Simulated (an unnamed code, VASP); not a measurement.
**One calculation of GaAgS2, two programs**

The input INCAR:

```
SYSTEM = GaAgS2
  PREC = Accurate
  ENCUT = 520
  EDIFF = 1E-7
  ISMEAR = -1
  SIGMA = 0.05
  LREAL = .False.
  LASPH = .True.
  NELM = 80
  ALGO = Normal
  ISIF = 2
  LWAVE = .False.
  LCHARG = .False.
  GGA = PE
  NBANDS = 46
```

File KPOINTS:

```
regular mesh
0
Gamma
  5 5 5
  0 0 0
```

File POSCAR:

```
GaAgS2
1.0
    4.0114878505     -4.0121379982      0.0000000000
    4.0114878505      4.0121379982      0.0000000000
   -4.0043647148      0.0000000000      5.1269898166
Ag Ga S
2 2 4
Direct
    0.1181659700      0.8722514400      0.5060386900
    0.8722514400      0.1181659700      0.0060386900
    0.6187343100      0.3692767100      0.5062666500
    0.3692767100      0.6187343100      0.0062666500
    0.7039799700      0.9945745200      0.2548551900
    0.4960802500      0.2829368300      0.7578384600
    0.9945745200      0.7039799700      0.7548551900
    0.2829368300      0.4960802500      0.2578384600
```

The input input.yaml:

```yaml
crystal:
  lattice:
    - [4.0114878505, -4.0121379982, 0.0]
    - [4.0114878505, 4.0121379982, 0.0]
    - [-4.0043647148, 0.0, 5.1269898166]
  atoms:
    - { symbol: Ag, position: [0.11816597, 0.87225144, 0.50603869] }
    - { symbol: Ag, position: [0.87225144, 0.11816597, 0.00603869] }
    - { symbol: Ga, position: [0.61873431, 0.36927671, 0.50626665] }
    - { symbol: Ga, position: [0.36927671, 0.61873431, 0.00626665] }
    - { symbol: S, position: [0.70397997, 0.99457452, 0.25485519] }
    - { symbol: S, position: [0.49608025, 0.28293683, 0.75783846] }
    - { symbol: S, position: [0.99457452, 0.70397997, 0.75485519] }
    - { symbol: S, position: [0.28293683, 0.49608025, 0.25783846] }
hamiltonian:
  xc: pbe
  pseudopotentials: { kind: paw }
kpoints:
  mp_grid: { grid: [5, 5, 5] }
scf:
  occupations: { method: fermi_dirac, width: 0.05 }
output:
  forces: true
  stress: true
  eigenvalues: true
  write_density: true
  write_potential: true
  elf: true
  volumetric_format: npy
```

Change from the starting cell: volume scaled by 0.96.

Alike in both runs: task single point; functional PBE; k mesh 5 × 5 × 5; occupations fermi-dirac, width 0.05 eV; no spin polarisation.

|  | VASP | unnamed code |
| --- | --- | --- |
| version | VASP 6.6.1 | unnamed code |
| potentials or method | VASP PAW PBE potentials, release 64 (Ag, Ga_d, S) | unnamed-code PAW |
| plane-wave cutoff (eV) | 520 | 420 |
| valence electrons in the cell | 72 | 88 |

```csv
,VASP,unnamed code,unnamed code less VASP
gap on the k mesh at the Fermi level (eV),1.26,1.25,-0.011
least direct gap on the mesh (eV),1.26,1.25,-0.011
pressure (GPa),5.3,5.4,+0.11
rms of the force components (eV/Å),0.134,0.137,+0.0028
```

Atom by atom the forces differ by 0.003 eV/Å (rms over components). The two sets of potentials don't hold the same shells in valence.

Caveats: odd divisions of the mesh miss points on the zone boundary, where band edges often lie, so the gap on the mesh can be too wide (unnamed code).

How long it took:

- unnamed code: 19 s of wall time on 4 threads of an AMD EPYC 7R43 (Zen 3), started by `dft run input.yaml --threads 4 --pin off --max-ram 10240MiB --backend cpu --events-out ev --progress --plain --runs-dir out`.

Each time is that of a single run on a host shared with other jobs, which can slow it. A run may also have computed things that aren't shown. The unnamed code was a development build.
